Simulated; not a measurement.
The cell of ErB2C2 is invented: species swapped into a database cell of Ti2CCl2 (P-3m1, No. 164), with B on the Ti sites, Er on the C sites and C on the Cl sites. Lengths were set from tabulated atomic sizes, so they are only a guess.

```xyz
5
Lattice="2.8207 0.0000 0.0000 -1.4103 2.4428 0.0000 0.0000 0.0000 8.0744" Properties=species:S:1:pos:R:3 pbc="T T T"
Er    0.0000    0.0000    4.0372
B     0.0000    1.6285    4.9861
B     1.4103    0.8143    3.0883
C     0.0000    1.6285    1.6169
C     1.4103    0.8143    6.4575
```

Method: DFT PBE, scalar-relativistic, plane waves, PAW, and for the lanthanide a 4f-in-core norm-conserving potential. Cutoff 770 eV, Gaussian smearing, Γ-centred meshes. Cell and atoms relax first on a coarse mesh, the cell is then made exact in the group found at 0.06 to 0.08 Å, and last on a converged mesh; the steps can't lower the symmetry of their start. No spin polarisation.

A guess keeps its type if space group and coordination stay and the shape of the cell changes little (axis ratios within about 15 %, angles within 6°); the volume may change.

Problem. Will the relaxed cell still be of the starting type?

Solution. It doesn't keep its type. The symmetry stays P-3m1 (No. 164). The volume per atom shrinks by 3.5 %, from 11.1 to 10.7 Å³. The shortest distance goes from 1.88 Å (Er–B) to 1.65 Å (B–C). The ratio c/a of the conventional cell changes by a factor of 0.93. Counting neighbours within 15 % of an atom's shortest distance, the start has B 3, C 3, Er 6 and the end B 3, C 3, Er 18. In detail, at the end Er has 6 C at 2.57 Å, 6 B at 2.66 Å and 6 Er at 2.85 Å; around B lie 3 C at 1.65 Å and 3 Er at 2.66 Å; around C lie 3 B at 1.65 Å and 3 Er at 2.57 Å.

```cif
data_structure
_symmetry_space_group_name_H-M 'P 1'
_symmetry_Int_Tables_number 1
_cell_length_a 2.8529
_cell_length_b 2.8529
_cell_length_c 7.6157
_cell_angle_alpha 90.000
_cell_angle_beta 90.000
_cell_angle_gamma 120.000
_cell_volume 53.68
loop_
_atom_site_label
_atom_site_type_symbol
_atom_site_fract_x
_atom_site_fract_y
_atom_site_fract_z
_atom_site_occupancy
Er1 Er 0.00000 0.00000 0.50000 1
B1 B 0.33333 0.66667 0.77400 1
B2 B 0.66667 0.33333 0.22600 1
C1 C 0.33333 0.66667 0.24071 1
C2 C 0.66667 0.33333 0.75929 1
```

Formation energies are uncorrected and refer to the elements' standard structures at the same level.

Problem. At what energy does it end?

Solution. +0.04 eV/atom. It can't be a ground state, since the elements alone are lower.

The last run used a 12×12×4 mesh (in the run's order of axes) for its 5-atom cell and Gaussian smearing of 0.10 eV. An odd number of valence electrons (the lanthanide is held trivalent, its 4f shell in the core) allows no gap without spin; another valence of the lanthanide, a larger cell or a magnetic state could open one. The reference form of C is held partly by dispersion forces, which this level lacks. Symmetry constrained the relaxation, so the result can be a saddle point. Another cell of the same search, in P-3m1, lies 40 meV/atom lower, so this cell isn't the stable form at this level. A cell as deposited in COD, relaxed alike (P4/mbm), lies 0.44 eV/atom below the lowest cell that the search refined.

The lanthanide is trivalent by construction, without f bands, f moments or other valences. The reference runs of the other elements, and any phases without the lanthanide, used 420 eV, which shifts energies against them by under 10 meV/atom. The lanthanide's reference is the lowest of its hcp, dhcp and fcc cells.

Timing: 5 of the runs behind this (PBE cell relaxation; inputs of 5 to 10 atoms) needed 14 s to 1.9 min of wall time each (median 44 s), on one thread of Intel Xeon 6975P-C (Granite Rapids). Launch command: `dft run input.yaml --threads 1 --pin off --max-ram 2816MiB --backend cpu --events-out ev --progress --plain --runs-dir out`. The hosts were shared, so the times are rough. The program was a development build.
